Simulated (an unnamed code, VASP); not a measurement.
# SiC (Moissanite) in two plane-wave programs, part 2 of 2

One calculation is typed for both programs; each brings its own data sets. How far apart do they land? The structure shown comes from an earlier run, which isn't shown and may have moved the atoms alone.

VASP 6.6.1 and the unnamed code.

So far: The starting structure; the unnamed code: elastic constants, LDA.

## Step 3: VASP: elastic constants, LDA

Level of this step: LDA; plane waves and PAW (Si, C) (VASP).

The same cell, functional (in two slightly different forms), mesh and smearing now go to VASP, with its own data sets.

Lines of VASP's logs that name or quote its potential files are left out.

File INCAR:

```
SYSTEM = SiC
PREC = Accurate
ENCUT = 600
EDIFF = 1E-08
NELM = 120
ISMEAR = 0
SIGMA = 0.02
LREAL = .FALSE.
ALGO = Normal
GGA = PW92
NBANDS = 36
LORBIT = 11
LWAVE = .FALSE.
LCHARG = .FALSE.
ISIF = 3
IBRION = 6
NFREE = 2
POTIM = 0.015
NSW = 1
LASPH = .TRUE.
GGA_COMPAT = .FALSE.
EFERMI = MIDGAP
KPAR = 2
```

File POSCAR:

```
SiC
1.0
    3.0622999610      0.0000000000      0.0000000000
   -1.5311499805      2.6520295602      0.0000000000
    0.0000000000      0.0000000000     15.0259263157
Si C
6 6
Direct
    0.0000000000      0.0000000000      0.9997200144
    0.0000000000      0.0000000000      0.4997200144
    0.3333333333      0.6666666667      0.1664980248
    0.6666666667      0.3333333333      0.6664980248
    0.6666666667      0.3333333333      0.3329935079
    0.3333333333      0.6666666667      0.8329935079
    0.3333333333      0.6666666667      0.0415144623
    0.6666666667      0.3333333333      0.5415144623
    0.6666666667      0.3333333333      0.2080011282
    0.3333333333      0.6666666667      0.7080011282
    0.0000000000      0.0000000000      0.3743728623
    0.0000000000      0.0000000000      0.8743728623
```

File KPOINTS:

```
Automatic mesh
0
Gamma
9 9 2
0 0 0
```

PAW data sets: Si and C (LDA family, release 64).

Launch:

```sh
> mpirun -np 2 vasp_std
```

Numbers of over 12 decimals in the logs are rounded to 6 here.

Log:

```text
[banner, memory and clock lines left out]
running    2 mpi-ranks, on    1 nodes
 distrk:  each k-point on    1 cores,    2 groups
 distr:  one band on    1 cores,    1 groups

 POSCAR found type information on POSCAR SiC
 POSCAR found :  2 types and      12 ions
|                                                                             |
|               ----> ADVICE to this user running VASP <----                  |
|                                                                             |
|     You enforced a specific xc type in the INCAR file but a different       |
|     [... a line on the potential file left out ...]
|     I HOPE YOU KNOW WHAT YOU ARE DOING!                                     |
|                                                                             |

 LDA part: xc-table for (Slater(with rela. corr.)+PW92), standard interpolation
 POSCAR, INCAR and KPOINTS ok, starting setup
 FFT: planning ... GRIDC
 FFT: planning ... GRID_SOFT
 FFT: planning ... GRID
 WAVECAR not read
 entering main loop
       N       E                     dE             d eps       ncg     rms          rms(c)
DAV:   1     0.130701882593E+03    0.13070E+03   -0.23658E+04  1728   0.134E+03
DAV:   2    -0.994367696470E+02   -0.23014E+03   -0.21479E+03  2240   0.225E+02
DAV:   3    -0.112302251006E+03   -0.12865E+02   -0.12774E+02  2264   0.498E+01
DAV:   4    -0.112502976982E+03   -0.20073E+00   -0.20032E+00  2216   0.723E+00
DAV:   5    -0.112507277652E+03   -0.43007E-02   -0.42971E-02  2216   0.101E+00    0.227E+01
DAV:   6    -0.100452897861E+03    0.12054E+02   -0.35725E+01  2140   0.220E+01    0.104E+01
DAV:   7    -0.100066418009E+03    0.38648E+00   -0.35290E+00  2304   0.721E+00    0.408E+00
DAV:   8    -0.999625248495E+02    0.10389E+00   -0.23389E-01  2084   0.191E+00    0.144E+00
DAV:   9    -0.999439228076E+02    0.18602E-01   -0.34057E-02  2144   0.813E-01    0.177E-01
DAV:  10    -0.999440696884E+02   -0.14688E-03   -0.16808E-03  2156   0.191E-01    0.954E-02
DAV:  11    -0.999440869357E+02   -0.17247E-04   -0.62358E-05  2200   0.425E-02    0.270E-02
DAV:  12    -0.999440769997E+02    0.99360E-05   -0.20061E-05  2152   0.189E-02    0.133E-02
DAV:  13    -0.999440760347E+02    0.96506E-06   -0.45939E-06  2160   0.852E-03    0.224E-03
DAV:  14    -0.999440760098E+02    0.24821E-07   -0.35995E-07  2268   0.319E-03    0.206E-03
DAV:  15    -0.999440760020E+02    0.78826E-08   -0.15016E-07  2120   0.161E-03    0.944E-04
DAV:  16    -0.999440760031E+02   -0.11532E-08   -0.53914E-09  1260   0.381E-04
   1 F= -.99944076E+02 E0= -.99944076E+02  d E =0.000000E+00
[... from here on, the cycles between the ionic steps are left out ...]
   2 F= -.99889760E+02 E0= -.99889760E+02  d E =0.000000E+00
  29 F= -.99940960E+02 E0= -.99940960E+02  d E =0.000000E+00
  30 F= -.99941807E+02 E0= -.99941807E+02  d E =0.000000E+00
  31 F= -.99941807E+02 E0= -.99941807E+02  d E =0.000000E+00
  32 F= -.99940856E+02 E0= -.99940856E+02  d E =0.000000E+00
  33 F= -.99940937E+02 E0= -.99940937E+02  d E =0.000000E+00
  34 F= -.99941840E+02 E0= -.99941840E+02  d E =0.000000E+00
  35 F= -.99941840E+02 E0= -.99941840E+02  d E =0.000000E+00
  36 F= -.99940855E+02 E0= -.99940855E+02  d E =0.000000E+00
 Finite differences progress:
  Degree of freedom:  18/ 18
  Displacement:        1/  2
  Total:              35/ 36
 bond charge predicted
       N       E                     dE             d eps       ncg     rms          rms(c)
DAV:   1    -0.999453222395E+02   -0.44668E-02   -0.21347E+00  1752   0.731E+00    0.429E-01
DAV:   2    -0.999417326252E+02    0.35896E-02   -0.19841E-02  2200   0.906E-01    0.157E-01
DAV:   3    -0.999409341475E+02    0.79848E-03   -0.33976E-03  2240   0.418E-01    0.636E-02
DAV:   4    -0.999410174788E+02   -0.83331E-04   -0.16660E-03  2172   0.195E-01    0.513E-02
DAV:   5    -0.999410087127E+02    0.87661E-05   -0.44881E-05  2200   0.357E-02    0.300E-02
DAV:   6    -0.999410042953E+02    0.44175E-05   -0.26822E-05  2152   0.242E-02    0.814E-03
DAV:   7    -0.999410034103E+02    0.88501E-06   -0.28927E-06  2328   0.977E-03    0.341E-03
DAV:   8    -0.999410033346E+02    0.75617E-07   -0.14793E-06  2052   0.494E-03    0.151E-03
DAV:   9    -0.999410033305E+02    0.41600E-08   -0.59811E-08  2288   0.163E-03
  37 F= -.99941003E+02 E0= -.99941003E+02  d E =0.000000E+00
 Finite differences progress:
  Degree of freedom:  18/ 18
  Displacement:        2/  2
  Total:              36/ 36
```

From OUTCAR (step 3):

```text
ion  position               nearest neighbor table
   1  0.000  0.000  1.000-   7 1.88   7 1.88   7 1.88  12 1.88   6 3.07   6 3.07   6 3.07   3 3.07
                             3 3.07   3 3.07
   2  0.000  0.000  0.500-   8 1.88   8 1.88   8 1.88  11 1.88   5 3.07   5 3.07   5 3.07   4 3.07
                             4 3.07   4 3.07
   3  0.333  0.667  0.166-   9 1.87   9 1.87   9 1.87   7 1.88   5 3.06   5 3.06   5 3.06   1 3.07
                             1 3.07   1 3.07
   4  0.667  0.333  0.666-  10 1.87  10 1.87  10 1.87   8 1.88   6 3.06   6 3.06   6 3.06   2 3.07
                             2 3.07   2 3.07
   5  0.667  0.333  0.333-  11 1.87  11 1.87  11 1.87   9 1.88   3 3.06   3 3.06   3 3.06   2 3.07
                             2 3.07   2 3.07
   6  0.333  0.667  0.833-  12 1.87  12 1.87  12 1.87  10 1.88   4 3.06   4 3.06   4 3.06   1 3.07
                             1 3.07   1 3.07
   7  0.333  0.667  0.042-   1 1.88   1 1.88   1 1.88   3 1.88
   8  0.667  0.333  0.542-   2 1.88   2 1.88   2 1.88   4 1.88
   9  0.667  0.333  0.208-   3 1.87   3 1.87   3 1.87   5 1.88
  10  0.333  0.667  0.708-   4 1.87   4 1.87   4 1.87   6 1.88
  11  0.000  0.000  0.374-   5 1.87   5 1.87   5 1.87   2 1.88
  12  0.000  0.000  0.874-   6 1.87   6 1.87   6 1.87   1 1.88

  LATTYP: Found a hexagonal cell.
 ALAT       =     3.0622999610
 C/A-ratio  =     4.9067454224

 Subroutine GETGRP returns: Found 12 space group operations
 (whereof  6 operations were pure point group operations)

The static configuration has the point symmetry C_3v.
 The point group associated with its full space group is C_6v.

 Found     24 irreducible k-points:

   k-points           NKPTS =     24   k-points in BZ     NKDIM =     24   number of bands    NBANDS=     36

   dimension x,y,z NGX =    24 NGY =   24 NGZ =  120
   dimension x,y,z NGXF=    48 NGYF=   48 NGZF=  240

   ENCUT  =  600.0 eV  44.10 Ry    6.64 a.u.   6.12  6.12 30.01*2*pi/ulx,y,z

   NELECT =      48.0000    total number of electrons

 k-points in reciprocal lattice and weights: Automatic mesh
   0.00000000  0.00000000  0.00000000       0.006
   0.11111111 -0.00000000  0.00000000       0.037
   0.22222222  0.00000000  0.00000000       0.037
   0.33333333  0.00000000  0.00000000       0.037
   0.44444444  0.00000000  0.00000000       0.037
   0.11111111  0.11111111  0.00000000       0.037
   0.22222222  0.11111111  0.00000000       0.074
   0.33333333  0.11111111  0.00000000       0.074
   0.44444444  0.11111111  0.00000000       0.037
[...]
0.33333333  0.22222222  0.50000000       0.074
   0.33333333  0.33333333  0.50000000       0.012

 average (electrostatic) potential at core
       1 -81.7277       2 -81.7945       3 -81.6563       4 -81.7195       5 -81.6600
       6 -81.6818       7 -48.8147       8 -48.8813       9 -48.7294      10 -48.7941
      11 -48.7743      12 -48.7609

 E-fermi :   9.3305

 k-point     1 :       0.0000    0.0000    0.0000
  band No.  band energies     occupation
    ...
     20       7.9800      2.00000
     21       7.9800      2.00000
     22       8.2813      2.00000
     23       8.2983      2.00000
     24       8.2983      2.00000
     25      13.5897      0.00000
     26      13.7555      0.00000
     27      14.1825      0.00000
     28      14.7003      0.00000
     29      14.8503      0.00000
    ...

 k-point     2 :       0.1111   -0.0000    0.0000
  band No.  band energies     occupation
    ...
     20       7.5709      2.00000
     21       7.7528      2.00000
     22       7.7841      2.00000
     23       8.1445      2.00000
     24       8.2067      2.00000
     25      13.7032      0.00000
     26      13.9980      0.00000
     27      14.1063      0.00000
     28      14.6625      0.00000
     29      14.8388      0.00000
    ...

 k-point     3 :       0.2222    0.0000    0.0000
  band No.  band energies     occupation
    ...
     20       6.6844      2.00000
     21       7.2729      2.00000
     22       7.3050      2.00000
     23       7.7395      2.00000
     24       7.8711      2.00000
     25      12.2694      0.00000
     26      12.5771      0.00000
     27      12.9103      0.00000
     28      13.5793      0.00000
     29      14.2911      0.00000
    ...

   2 f  =   28.091104 THz   176.501613 2PiTHz  937.018376 cm-1   116.175420 meV
             X         Y         Z           dx          dy          dz
      0.000000  0.000000 15.021719    -0.000000   -0.000000   -0.268705
      0.000000  0.000000  7.508756    -0.000000    0.000000    0.268705
     -0.000000  1.768020  2.501787     0.000000    0.000000   -0.019155
      1.531150  0.884010 10.014750     0.000000    0.000000    0.019155
      1.531150  0.884010  5.003536    -0.000000    0.000000    0.257460
     -0.000000  1.768020 12.516499     0.000000   -0.000000   -0.257460
     -0.000000  1.768020  0.623793     0.000000    0.000000    0.302056
      1.531150  0.884010  8.136756     0.000000   -0.000000   -0.302056
      1.531150  0.884010  3.125410    -0.000000   -0.000000   -0.210601
     -0.000000  1.768020 10.638373    -0.000000    0.000000    0.210601
      0.000000  0.000000  5.625299     0.000000   -0.000000   -0.474926
      0.000000  0.000000 13.138262    -0.000000    0.000000    0.474926

   3 f  =   26.581911 THz   167.019072 2PiTHz  886.677107 cm-1   109.933901 meV
             X         Y         Z           dx          dy          dz
      0.000000  0.000000 15.021719    -0.000000    0.000000   -0.130699
      0.000000  0.000000  7.508756    -0.000000    0.000000   -0.130699
     -0.000000  1.768020  2.501787     0.000000    0.000000   -0.119986
      1.531150  0.884010 10.014750    -0.000000    0.000000   -0.119986
      1.531150  0.884010  5.003536     0.000000    0.000000    0.237670
     -0.000000  1.768020 12.516499    -0.000000   -0.000000    0.237670
     -0.000000  1.768020  0.623793     0.000000   -0.000000    0.530370
      1.531150  0.884010  8.136756     0.000000   -0.000000    0.530370
      1.531150  0.884010  3.125410    -0.000000   -0.000000   -0.240093
     -0.000000  1.768020 10.638373     0.000000   -0.000000   -0.240093
      0.000000  0.000000  5.625299     0.000000   -0.000000   -0.270363
      0.000000  0.000000 13.138262     0.000000    0.000000   -0.270363

   4 f  =   26.447565 THz   166.174954 2PiTHz  882.195821 cm-1   109.378292 meV
             X         Y         Z           dx          dy          dz
      0.000000  0.000000 15.021719    -0.000000   -0.000000    0.202142
      0.000000  0.000000  7.508756     0.000000   -0.000000    0.202142
     -0.000000  1.768020  2.501787    -0.000000   -0.000000   -0.219553
      1.531150  0.884010 10.014750     0.000000   -0.000000   -0.219553
      1.531150  0.884010  5.003536    -0.000000   -0.000000    0.003612
     -0.000000  1.768020 12.516499     0.000000    0.000000    0.003612
     -0.000000  1.768020  0.623793     0.000000    0.000000   -0.011588
      1.531150  0.884010  8.136756    -0.000000    0.000000   -0.011588
      1.531150  0.884010  3.125410     0.000000    0.000000    0.469259
     -0.000000  1.768020 10.638373    -0.000000    0.000000    0.469259
      0.000000  0.000000  5.625299    -0.000000    0.000000   -0.436559
      0.000000  0.000000 13.138262     0.000000   -0.000000   -0.436559

   5 f  =   25.095494 THz   157.679638 2PiTHz  837.095567 cm-1   103.786576 meV
             X         Y         Z           dx          dy          dz
      0.000000  0.000000 15.021719    -0.000000    0.000000   -0.005261
      0.000000  0.000000  7.508756     0.000000    0.000000    0.005261
     -0.000000  1.768020  2.501787    -0.000000    0.000000   -0.011275
      1.531150  0.884010 10.014750     0.000000   -0.000000    0.011275
      1.531150  0.884010  5.003536     0.000000    0.000000    0.009096
     -0.000000  1.768020 12.516499    -0.000000    0.000000   -0.009096
     -0.000000  1.768020  0.623793     0.000000   -0.000000   -0.393996
      1.531150  0.884010  8.136756     0.000000   -0.000000    0.393996
      1.531150  0.884010  3.125410     0.000000    0.000000    0.407173
     -0.000000  1.768020 10.638373    -0.000000    0.000000   -0.407173
      0.000000  0.000000  5.625299    -0.000000   -0.000000   -0.422777
      0.000000  0.000000 13.138262     0.000000   -0.000000    0.422777

   6 f  =   23.863665 THz   149.939831 2PiTHz  796.006190 cm-1    98.692145 meV
             X         Y         Z           dx          dy          dz
      0.000000  0.000000 15.021719     0.227628    0.000002    0.000000
      0.000000  0.000000  7.508756     0.227628    0.000002   -0.000000
     -0.000000  1.768020  2.501787     0.226537    0.000002   -0.000000
      1.531150  0.884010 10.014750     0.226537    0.000002    0.000000
      1.531150  0.884010  5.003536     0.215897    0.000002    0.000000
     -0.000000  1.768020 12.516499     0.215897    0.000002    0.000000
     -0.000000  1.768020  0.623793    -0.352035   -0.000003   -0.000000
      1.531150  0.884010  8.136756    -0.352035   -0.000003   -0.000000
      1.531150  0.884010  3.125410    -0.346730   -0.000002    0.000000
     -0.000000  1.768020 10.638373    -0.346730   -0.000002   -0.000000
      0.000000  0.000000  5.625299    -0.325737   -0.000002   -0.000000
      0.000000  0.000000 13.138262    -0.325737   -0.000002   -0.000000

   7 f  =   23.863665 THz   149.939831 2PiTHz  796.006190 cm-1    98.692145 meV
             X         Y         Z           dx          dy          dz
      0.000000  0.000000 15.021719     0.000002   -0.227628   -0.000000
      0.000000  0.000000  7.508756     0.000002   -0.227628   -0.000000
     -0.000000  1.768020  2.501787     0.000002   -0.226537   -0.000000
      1.531150  0.884010 10.014750     0.000002   -0.226537   -0.000000
      1.531150  0.884010  5.003536     0.000002   -0.215897   -0.000000
     -0.000000  1.768020 12.516499     0.000002   -0.215897   -0.000000
     -0.000000  1.768020  0.623793    -0.000003    0.352035    0.000000
      1.531150  0.884010  8.136756    -0.000003    0.352035    0.000000
      1.531150  0.884010  3.125410    -0.000002    0.346730    0.000000
     -0.000000  1.768020 10.638373    -0.000002    0.346730    0.000000
      0.000000  0.000000  5.625299    -0.000002    0.325737    0.000000
      0.000000  0.000000 13.138262    -0.000002    0.325737    0.000000

   8 f  =   23.659739 THz   148.658523 2PiTHz  789.203933 cm-1    97.848773 meV
             X         Y         Z           dx          dy          dz
      0.000000  0.000000 15.021719     0.287842    0.000001    0.000000
      0.000000  0.000000  7.508756    -0.287842   -0.000001    0.000000
     -0.000000  1.768020  2.501787     0.078834    0.000000    0.000000
      1.531150  0.884010 10.014750    -0.078834   -0.000000    0.000000
      1.531150  0.884010  5.003536    -0.229898   -0.000001    0.000000
     -0.000000  1.768020 12.516499     0.229898    0.000001    0.000000
     -0.000000  1.768020  0.623793    -0.437969   -0.000001   -0.000000
      1.531150  0.884010  8.136756     0.437969    0.000001   -0.000000
      1.531150  0.884010  3.125410    -0.071240   -0.000000   -0.000000
    [... 421 further lines ...]
      0.000000  0.000000  5.625299    -0.198320   -0.102949   -0.000000
      0.000000  0.000000 13.138262    -0.198320   -0.102949   -0.000000

 ELASTIC MODULI CONTR FROM IONIC RELAXATION (kBar)
 Direction    XX          YY          ZZ          XY          YZ          ZX
 --------------------------------------------------------------------------------
 XX        -491.0611    282.2378    205.8338     -0.0000     -0.0000      0.0000
 YY         282.2378   -491.0611    205.8338      0.0000      0.0000     -0.0000
 ZZ         205.8338    205.8338   -406.5050      0.0000      0.0000      0.0000
 XY          -0.0000      0.0000      0.0000   -386.6494     -0.0000     -0.0000
 YZ          -0.0000      0.0000      0.0000     -0.0000   -116.1814     -0.0000
 ZX           0.0000     -0.0000      0.0000     -0.0000     -0.0000   -116.1814
 --------------------------------------------------------------------------------

 TOTAL ELASTIC MODULI (kBar)
 Direction    XX          YY          ZZ          XY          YZ          ZX
 --------------------------------------------------------------------------------
 XX        5091.8653   1168.4575    578.7527     -0.0000     -0.0000      0.0000
 YY        1168.4575   5091.8653    578.7527      0.0000      0.0000     -0.0000
 ZZ         578.7527    578.7527   5630.6366      0.0000      0.0000      0.0000
 XY          -0.0000      0.0000      0.0000   1961.7039     -0.0000     -0.0000
 YZ          -0.0000      0.0000      0.0000     -0.0000   1648.4365     -0.0000
 ZX           0.0000     -0.0000      0.0000     -0.0000     -0.0000   1648.4365
 --------------------------------------------------------------------------------

 total charge
# of ion       s       p       d       tot
------------------------------------------
    1        0.714   0.992   0.000   1.706
    2        0.714   0.992   0.000   1.706
    3        0.714   0.995   0.000   1.710
    4        0.714   0.995   0.000   1.710
    5        0.715   0.994   0.000   1.710
    6        0.715   0.994   0.000   1.710
    7        0.829   1.727   0.000   2.556
    8        0.829   1.727   0.000   2.556
    9        0.829   1.729   0.000   2.557
   10        0.829   1.729   0.000   2.557
   11        0.829   1.729   0.000   2.558
   12        0.829   1.729   0.000   2.558
--------------------------------------------------
tot          9.260  16.333   0.000  25.593

[... 1 further part left out ...]
```

CONTCAR:

```
SiC
   1.00000000000000
     3.0622999609999999    0.0000000000000000    0.0000000000000000
    -1.5311499805000000    2.6520295601999999    0.0000000000000000
     0.0000000000000000    0.0000000000000000   15.0259263156999996
  Si              C
     6     6
Direct
     0.0000000000000000    0.0000000000000000    0.9997200143999976
     0.0000000000000000    0.0000000000000000    0.4997200143999976
     0.3333333332999970    0.6666666667000030    0.1664980247999992
     0.6666666667000030    0.3333333332999970    0.6664980247999992
     0.6666666667000030    0.3333333332999970    0.3329935078999995
     0.3333333332999970    0.6666666667000030    0.8329935078999995
     0.3333333332999970    0.6666666667000030    0.0415144623000003
     0.6666666667000030    0.3333333332999970    0.5415144623000003
     0.6666666667000030    0.3333333332999970    0.2080011282000029
     0.3333333332999970    0.6666666667000030    0.7080011282000029
     0.0000000000000000    0.0000000000000000    0.3733745877387616
     0.0000000000000000    0.0000000000000000    0.8743728622999996
```

The last energy, forces, stress and levels in OUTCAR belong to the last displaced cell, not to the cell of POSCAR.

Levels, forces or a CONTCAR printed for this step are those of its last displaced cell, not of the structure at rest.

## Step 4: Differences

Known differences besides the potentials themselves: the cutoff is 290 eV in the unnamed code and 600 eV in VASP; VASP's log shows a relativistic correction to its local exchange, the unnamed code's none; VASP takes each elastic constant from one size of strain, the unnamed code from those that its log lists; the unnamed code's log warns that its cutoff lies below the recommended one. Total energies have different zeros and are not compared.

Compared:

```
 quantity  unnamed  VASP  difference
C11 (GPa)   523.6  509.2     +2.83 %
C22 (GPa)   523.6  509.2     +2.83 %
C33 (GPa)   569.0  563.1     +1.06 %
C12 (GPa)   126.1  116.8     +7.93 %
C13 (GPa)    65.2   57.9    +12.63 %
C23 (GPa)    65.2   57.9    +12.63 %
C44 (GPa)   167.4  164.8     +1.53 %
C55 (GPa)   167.4  164.8     +1.53 %
C66 (GPa)   198.8  196.2     +1.32 %
```

## Step 5: Summary of results

| Quantity | Value |
| --- | --- |
| difference in C13 (elastic constants, LDA) | 13 % |

The difference in C13 is 13 % (elastic constants, LDA), beyond the 5 % picked in this series as the mark of a large difference. Such differences can come from data sets, numerical settings and the points named under the comparisons, not from the functional's error against experiment.

[Lines on the potential files, build, host, timing and source positions are cut from VASP's logs without a mark.]

[Logs are printed without paths, hosts, clocks, repeated set-up lines and the standing remarks that a program may print on its own settings, such as how far it seeks lower states.]

[Hosts, paths, dates, database ids (printed as entryN), source tags and the programs' standing remarks are cut or masked in the printed files.]

[VASP runs that did not converge can be left out without a line of their own.]
